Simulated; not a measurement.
# TiAg (P4/nmm): a series of runs

The runs below take TiAg through single point, with PBEsol.

All numbers are computed with an electronic-structure code; they aren't measurements. Logs are shortened: lines on timing, memory, paths and dates and some standing lists are left out, and cuts for length are marked.

### 1 Starting point

Symmetry: P4/nmm, No. 129, tetragonal system. Conventional cell: a = 2.904 Å, b = 2.904 Å, c = 8.133 Å, α = 90.00°, β = 90.00°, γ = 90.00°. Ag (site symmetry 4mm) is surrounded by 8 Ag at 2.90 to 2.91 Å and 4 Ti at 2.93 Å. Around Ti (site symmetry 4mm) lie 8 Ti at 2.79 to 2.90 Å and 4 Ag at 2.93 Å.

The cell comes from a database or a generator and needn't be the stable form of this composition.

### 2 Single point, PBEsol, 16.12 Å³/atom (volume scaled by 0.94)

input.yaml

```yaml
crystal:
  lattice:
    - [2.8445340836, 0.0, 0.0]
    - [0.0, 2.8445340836, 0.0]
    - [0.0, 0.0, 7.9666828165]
  atoms:
    - { symbol: Ag, position: [0.5, 0.0, 0.6267486] }
    - { symbol: Ag, position: [0.0, 0.5, 0.3732514] }
    - { symbol: Ti, position: [0.5, 0.0, 0.116512] }
    - { symbol: Ti, position: [0.0, 0.5, 0.883488] }
kpoints:
  mp_grid: { grid: [9, 9, 4] }
scf:
  occupations: { method: fermi_dirac, width: 0.05 }
hamiltonian:
  xc: pbesol
  pseudopotentials: { kind: all_electron, lapw: { basis_error: 0.001 } }
output:
  forces: true
  stress: true
  eigenvalues: true
```

Potentials or basis: all-electron LAPW, scalar-relativistic.

The run is started by

```
$ dft run input.yaml --threads 2 --pin off --max-ram 8192MiB --backend cpu --events-out ev --progress --plain --runs-dir out
```

The log of the run:

```text
Warning: RAYON_NUM_THREADS=2 ignored (pool sized by the plan → 2); use --threads N
LAPW: plane waves up to 8.086 Å⁻¹, error target 1.0e-3 eV per atom; small_component_spin mean_spin; Ti in spheres of 1.369 Å, 12 of its electrons in bands, Dirac shells []; Ag in spheres of 1.422 Å, 19 of its electrons in bands, Dirac shells [] (how accurate: hamiltonian.pseudopotentials.lapw.basis_error, Limitations)
Engine: dft, aarch64-unknown-linux-gnu
Pseudopotentials: kind: all_electron
Pseudopotential: Ag, LAPW, valence charge 19, lapw/all_electron/scalar/gaussian/Ag, Koelling and Harmon's equation, gaussian nucleus
Pseudopotential: Ti, LAPW, valence charge 12, lapw/all_electron/scalar/gaussian/Ti, Koelling and Harmon's equation, gaussian nucleus
Functional definition: PBEsol
  exchange = pbesol_x
  correlation = pbesol_c
Crystal: 4 atoms, lattice volume = 64.461 Å³
Basis set: ecut = 249.11022352944036 eV, 585 PW (Γ), exchange–correlation at level 2
Bands: 38, of which v1, the nominal top of the filled ones, is band 31 counted from 1 (30 counted from 0)
Symmetry: 16 space group operations
Space group: P4/nmm (ITA 129), of the structure as read, at distance tolerance 4.0e-5 Å
k-points: 45 of 324
Non-local potential: Ag, projectors of the file, none
Non-local potential: Ti, projectors of the file, none
Initial density: superposition of atomic densities (chi_scale 0.1, normalization cell, long waves kept (reshape's long-wave potential 0.50 eV rms))
Initial wavefunctions: plane waves of lowest kinetic energy (no species holds an atomic orbital)
Functional: x = pbesol(κ = 0.804, μ = 0.12345679012345678), c = pbesol(β = 0.046)
SCF iter   1: F=—  HF=-335597.791942 eV  |F-HF|=—  |Δ(HF+E_count)|=         —  Δρ=1.02e-1  dr2=7.63e1  ethr=1.00e-1  ⟨swp⟩=2.0  Hψ=8732  notcnv=0
preconditioner: auto → Kerker (q_TF=auto, 2.711 Å⁻¹)  [metal: Δε(μ)=0.026 eV  Ē_g=3.915 eV  σ=0.050 eV  W_gap=0.13  n_scr=18 (ndim 8)  ℏωp=25.3 eV  f_vac=0.000  D(μ)=4.25/eV (n_scr^D=48)]
iter 2 solved again at ethr=4.85e-3 eV; its pass at ethr=1.00e-1 eV (dr2=3.01e0 eV) is discarded
SCF iter   2: F=—  HF=-335598.795953 eV  |F-HF|=—  |Δ(HF+E_count)|=    1.00e0  Δρ=4.74e-2  dr2=3.01e0  ethr=4.85e-3  ⟨swp⟩=2.0  Hψ=9004  notcnv=0
SCF iter   3: F=—  HF=-335592.191956 eV  |F-HF|=—  |Δ(HF+E_count)|=    6.60e0  Δρ=2.39e-2  dr2=2.74e0  ethr=4.85e-3  ⟨swp⟩=2.8  Hψ=5483  notcnv=0
SCF iter   4: F=—  HF=-335592.154375 eV  |F-HF|=—  |Δ(HF+E_count)|=         —  Δρ=2.51e-2  dr2=4.90e0  ethr=4.43e-3  ⟨swp⟩=2.0  Hψ=5400  notcnv=0
the basis was enlarged: its passes take 801.8 KiB over the memory plan, 2 of 2 planned eigensolver slots
SCF iter   5: F=—  HF=-335591.555903 eV  |F-HF|=—  |Δ(HF+E_count)|=   5.98e-1  Δρ=7.33e-3  dr2=3.19e-1  ethr=4.43e-3  ⟨swp⟩=2.0  Hψ=5400  notcnv=0
SCF iter   6: F=—  HF=-335591.504469 eV  |F-HF|=—  |Δ(HF+E_count)|=   5.14e-2  Δρ=3.49e-3  dr2=3.89e-2  ethr=5.14e-4  ⟨swp⟩=2.0  Hψ=5209  notcnv=0
SCF iter   7: F=—  HF=-335591.497387 eV  |F-HF|=—  |Δ(HF+E_count)|=   7.08e-3  Δρ=1.65e-3  dr2=5.36e-3  ethr=6.27e-5  ⟨swp⟩=2.0  Hψ=5129  notcnv=0
SCF iter   8: F=—  HF=-335591.496032 eV  |F-HF|=—  |Δ(HF+E_count)|=   1.36e-3  Δρ=7.22e-4  dr2=1.95e-3  ethr=8.65e-6  ⟨swp⟩=2.0  Hψ=5123  notcnv=0
SCF iter   9: F=—  HF=-335591.495793 eV  |F-HF|=—  |Δ(HF+E_count)|=   2.38e-4  Δρ=2.54e-4  dr2=2.91e-4  ethr=3.15e-6  ⟨swp⟩=2.0  Hψ=5125  notcnv=0
SCF iter  10: F=—  HF=-335591.495740 eV  |F-HF|=—  |Δ(HF+E_count)|=   5.26e-5  Δρ=6.35e-5  dr2=9.03e-6  ethr=4.70e-7  ⟨swp⟩=2.0  Hψ=5125  notcnv=0
SCF iter  11: F=—  HF=-335591.495740 eV  |F-HF|=—  |Δ(HF+E_count)|=   5.12e-7  Δρ=2.88e-5  dr2=8.91e-7  ethr=1.46e-8  ⟨swp⟩=2.0  Hψ=5125  notcnv=0
SCF iter  12: F=—  HF=-335591.495740 eV  |F-HF|=—  |Δ(HF+E_count)|=   1.17e-7  Δρ=7.94e-6  dr2=1.15e-7  ethr=1.44e-9  ⟨swp⟩=2.0  Hψ=5124  notcnv=0
SCF iter  13: F=-335591.495740 eV  HF=-335591.495740 eV  |F-HF|=4.02e-8  |Δ(HF+E_count)|=   4.42e-9  Δρ=2.52e-6  dr2=2.30e-8  ethr=1.86e-10  ⟨swp⟩=2.0  Hψ=5124  notcnv=0
SCF 1 converged in 13 iterations: F = -335591.495740 eV  dr2 = 2.30e-8
SCF converged after 13 iterations
Free energy (F): -335591.495740 eV
Harris-Foulkes:  -335591.495740 eV  (|F-HF|=4.02e-8)
Internal energy: -335591.484713 eV  (E = F + TS)
E sigma→0 (E₀):  -335591.490227 eV
Entropy (-TS):   -0.011027 eV (-2.757 meV/atom)
Fermi energy:    17.627229 eV
--- Per-component energies (eV) ---
  E_band       = -689.965113
  E_kinetic    = 349191.582035
  E_xc         = -10239.238362
  E_electrostatic = -674543.828386  (all electrons and nuclei)
  E_smearing   = -0.011027  (= −TS)
  E_closure    = 0.000000  (closes the sum)
  E_atoms      = -335570.128935  (free atoms, spherical and without spin; not in F)
  Σ components = -335591.495740   (vs F -335591.495740, Δ=0.00e0)
  Basis errors (estimates in eV, not in F): energy 1.7e-4 per atom: plane waves 1.4e-4 (7.3e-5 summed), levels above the bands 6.6e-29, relativity 1.6e-8, radial functions 3.0e-5, core shells 7.5e-7; eigenvalues (radial functions only) 1.2e-6; not estimated: angular momenta, meshes, grids; target (lapw.basis_error) 1.0e-3; muffin-tin radii Ti 1.369 Å, Ag 1.422 Å
--- Forces (eV/Å), atoms counted from 1 ---
  atom   1  Ag     0.00000000     0.00000000     0.03657535
  atom   2  Ag     0.00000000     0.00000000    -0.03657535
  atom   3  Ti     0.00000000     0.00000000     0.01421704
  atom   4  Ti     0.00000000     0.00000000    -0.01421704
  max |Σ_I F_I| component: 0.00e0 eV/Å
--- Stress (GPa, compression-positive) ---
        3.690807       0.000000       0.000000
        0.000000       3.690807       0.000000
        0.000000       0.000000       4.377773
  P = ⅓ Tr σ = 3.9198 GPa (39.198 kbar)
--- Band table (eV; the first three rows and the last of 45) ---
  k-point 0: bands = ["-74.8258", "-74.8116", "-38.9484", "-38.7857", "-38.3502", "-38.2713", "-38.2713", "-38.2576", "-38.2345", "-38.2345", "-15.4789", "-15.1173", "-15.1173", "-15.0016", "-14.8940", "-14.8940", "9.7764", "10.8540", "10.9832", "11.7762", "12.1565", "12.6912", "12.6912", "12.9830", "13.5987", "13.7525", "13.7525", "13.9781", "14.0059", "15.9875", "16.5085", "17.7894", "18.8941", "18.8941", "19.2683", "20.2288", "20.4092", "20.7544"]
  k-point 1: bands = ["-74.8258", "-74.8116", "-38.9482", "-38.7862", "-38.3494", "-38.2713", "-38.2713", "-38.2581", "-38.2345", "-38.2345", "-15.4788", "-15.1173", "-15.1173", "-15.0016", "-14.8940", "-14.8940", "9.8782", "10.8434", "10.9856", "11.7721", "11.9313", "12.6429", "12.6920", "12.6920", "13.5988", "13.7504", "13.7504", "14.0057", "14.6537", "15.9965", "16.6405", "17.7806", "18.8954", "18.9212", "18.9212", "20.1805", "20.2295", "20.7079"]
  k-point 2: bands = ["-74.8258", "-74.8116", "-38.9480", "-38.7866", "-38.3487", "-38.2713", "-38.2713", "-38.2586", "-38.2345", "-38.2345", "-15.4787", "-15.1173", "-15.1173", "-15.0017", "-14.8940", "-14.8940", "10.0082", "10.8147", "10.9880", "11.6638", "11.7679", "12.5279", "12.6928", "12.6928", "13.5990", "13.7482", "13.7482", "14.0055", "15.1440", "16.0055", "16.9458", "17.7717", "18.2728", "18.9494", "18.9494", "20.0569", "20.2301", "20.6604"]
  k-point 44: bands = ["-74.8048", "-74.8044", "-38.7607", "-38.7557", "-38.3710", "-38.3709", "-38.3208", "-38.3170", "-38.2904", "-38.2859", "-15.5652", "-15.5626", "-15.2434", "-15.2044", "-15.1424", "-15.1048", "11.0520", "11.0557", "11.2519", "11.2556", "12.7695", "12.8154", "13.1907", "13.1920", "14.2805", "14.4061", "15.8086", "15.8687", "16.6149", "16.6752", "17.4754", "18.0906", "20.2297", "20.2855", "20.7919", "21.2532", "21.4492", "21.8421"]
```

Wall time 24 s (2 threads of Arm Neoverse V1, shared host); peak memory 0.53 GiB.

What came out:

```
Free energy            : -335591.4957 eV
Pressure               : 3.9 GPa
Largest force          : 0.037 eV/Å
Band gap on the k mesh : none (metal or under the smearing width)
```

### 3 Single point, PBEsol, 16.46 Å³/atom (volume scaled by 0.96)

input.yaml: that of step 2 with these lines changed.

```diff
@@ -2,5 +2,5 @@
   lattice:
-    - [2.8445340836, 0.0, 0.0]
-    - [0.0, 2.8445340836, 0.0]
-    - [0.0, 0.0, 7.9666828165]
+    - [2.8645666738, 0.0, 0.0]
+    - [0.0, 2.8645666738, 0.0]
+    - [0.0, 0.0, 8.0227880652]
   atoms:
```

Potentials or basis: all-electron LAPW, scalar-relativistic.

The run is started by

```
$ dft run input.yaml --threads 2 --pin off --max-ram 8192MiB --backend cpu --events-out ev --progress --plain --runs-dir out
```

It took 24 s on 2 threads of Arm Neoverse V1, shared host; peak memory 0.53 GiB.

It converged, with:

```yaml
Free_energy: -335591.5168 eV
Pressure: 1.1 GPa
Largest_force: 0.037 eV/Å
Band_gap_on_the_k_mesh: none (metal or under the smearing width)
```

### 4 Single point, PBEsol, 16.80 Å³/atom (volume scaled by 0.98)

input.yaml: that of step 3 with these lines changed.

```diff
@@ -2,5 +2,5 @@
   lattice:
-    - [2.8645666738, 0.0, 0.0]
-    - [0.0, 2.8645666738, 0.0]
-    - [0.0, 0.0, 8.0227880652]
+    - [2.8843229304, 0.0, 0.0]
+    - [0.0, 2.8843229304, 0.0]
+    - [0.0, 0.0, 8.0781193865]
   atoms:
```

The run is started by

```
$ dft run input.yaml --threads 2 --pin off --max-ram 8192MiB --backend cpu --events-out ev --progress --plain --runs-dir out
```

Wall time 23 s (2 threads of Arm Neoverse V1, shared host); peak memory 0.53 GiB.

Results (log left out):

```
Free energy            : -335591.5149 eV
Pressure               : -1.5 GPa
Largest force          : 0.082 eV/Å
Band gap on the k mesh : none (metal or under the smearing width)
```

### 5 Single point, PBEsol, 17.14 Å³/atom

input.yaml: that of step 4 with these lines changed.

```diff
@@ -2,5 +2,5 @@
   lattice:
-    - [2.8843229304, 0.0, 0.0]
-    - [0.0, 2.8843229304, 0.0]
-    - [0.0, 0.0, 8.0781193865]
+    - [2.90381219, 0.0, 0.0]
+    - [0.0, 2.90381219, 0.0]
+    - [0.0, 0.0, 8.13270293]
   atoms:
```

The run is started by

```
$ dft run input.yaml --threads 2 --pin off --max-ram 8192MiB --backend cpu --events-out ev --progress --plain --runs-dir out
```

Wall time 25 s (2 threads of Arm Neoverse V1, shared host); peak memory 0.53 GiB.

It converged, with:

| Property | Result |
| --- | --- |
| Free energy | -335591.4924 eV |
| Pressure | -3.7 GPa |
| Largest force | 0.129 eV/Å |
| Band gap on the k mesh | none (metal or under the smearing width) |

### 6 Single point, PBEsol, 17.49 Å³/atom (volume scaled by 1.02)

input.yaml: that of step 5 with these lines changed.

```diff
@@ -2,5 +2,5 @@
   lattice:
-    - [2.90381219, 0.0, 0.0]
-    - [0.0, 2.90381219, 0.0]
-    - [0.0, 0.0, 8.13270293]
+    - [2.9230432948, 0.0, 0.0]
+    - [0.0, 2.9230432948, 0.0]
+    - [0.0, 0.0, 8.1865634594]
   atoms:
```

Potentials or basis: all-electron LAPW, scalar-relativistic.

The run is started by

```
$ dft run input.yaml --threads 2 --pin off --max-ram 8192MiB --backend cpu --events-out ev --progress --plain --runs-dir out
```

Wall time 26 s (2 threads of Arm Neoverse V1, shared host); peak memory 0.53 GiB.

The run converged. Its results:

- Free energy: -335591.4517 eV
- Pressure: -5.7 GPa
- Largest force: 0.175 eV/Å
- Band gap on the k mesh: none (metal or under the smearing width)

### 7 Single point, PBEsol, 17.83 Å³/atom (volume scaled by 1.04)

input.yaml: that of step 6 with these lines changed.

```diff
@@ -2,5 +2,5 @@
   lattice:
-    - [2.9230432948, 0.0, 0.0]
-    - [0.0, 2.9230432948, 0.0]
-    - [0.0, 0.0, 8.1865634594]
+    - [2.9420246272, 0.0, 0.0]
+    - [0.0, 2.9420246272, 0.0]
+    - [0.0, 0.0, 8.239724452]
   atoms:
```

The run is started by

```
$ dft run input.yaml --threads 2 --pin off --max-ram 8192MiB --backend cpu --events-out ev --progress --plain --runs-dir out
```

It took 25 s on 2 threads of Arm Neoverse V1, shared host; peak memory 0.51 GiB.

It converged, with:

```
Free energy            : -335591.3948 eV
Pressure               : -7.5 GPa
Largest force          : 0.220 eV/Å
Band gap on the k mesh : none (metal or under the smearing width)
```

### 8 Single point, PBEsol, 18.17 Å³/atom (volume scaled by 1.06)

input.yaml: that of step 7 with these lines changed.

```diff
@@ -2,5 +2,5 @@
   lattice:
-    - [2.9420246272, 0.0, 0.0]
-    - [0.0, 2.9420246272, 0.0]
-    - [0.0, 0.0, 8.239724452]
+    - [2.9607641428, 0.0, 0.0]
+    - [0.0, 2.9607641428, 0.0]
+    - [0.0, 0.0, 8.2922081884]
   atoms:
```

The run is started by

```
$ dft run input.yaml --threads 2 --pin off --max-ram 8192MiB --backend cpu --events-out ev --progress --plain --runs-dir out
```

Wall time 23 s (2 threads of Arm Neoverse V1, shared host); peak memory 0.5 GiB.

Results (log left out):

```yaml
Free_energy: -335591.3235 eV
Pressure: -9.1 GPa
Largest_force: 0.264 eV/Å
Band_gap_on_the_k_mesh: none (metal or under the smearing width)
```
